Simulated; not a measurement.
The system is CsLuS2.

```
CELL_PARAMETERS angstrom
1.99402 1.15125 8.04513
-1.99402 1.15125 8.04513
0.00000 -2.30249 8.04513
ATOMIC_POSITIONS crystal
Lu 0.50000 0.50000 0.50000
Cs 0.00000 0.00000 0.00000
S 0.22592 0.22592 0.22592
S 0.77408 0.77408 0.77408
```

The cell comes from a database or a generator and needn't be the stable form of this composition.

Base run:

| Item | Value |
| --- | --- |
| Program | unnamed code |
| Functional | LDA |
| Potentials or basis | built-in PAW |
| Cutoff | 420 eV (not typed: the program's choice for these potentials) |
| k mesh | 5 × 5 × 5 |
| Occupations | fermi-dirac, width 0.05 eV |
| Spin | no spin polarisation |

Its results: band gap on the k mesh 1.92 eV, indirect (least direct gap 2.43 eV); pressure -3.4 GPa; largest force 0.067 eV/Å.

Q: The run is repeated on the same cell with these changes: functional from LDA to PBEsol. What comes out?

A: Band gap on the k mesh 2.03 eV, indirect (least direct gap 2.61 eV); pressure -1.5 GPa; largest force 0.049 eV/Å.

PBEsol binds less tightly than LDA, so the same cell stands under more pressure.

Caveats: the k mesh misses the band edges, so the gap on the mesh is wider than the one along the path; spin-orbit coupling is left out, which moves the levels of the heavy elements; the PAW data sets come from PBE, with cores solved anew for the run's functional, which leaves a small shift of forces and pressure.

Wall times with 4 atoms in the input: PBEsol band structure, 7.9 s; LDA band structure, 12 s. They ran on 2 threads of Arm Neoverse V1. Launch command: `dft run input.yaml --threads 2 --pin off --max-ram 5632MiB --backend cpu --events-out ev --progress --plain --runs-dir out`. This isn't a like-for-like benchmark. The hosts were shared, so the times are rough. The program was a development build.
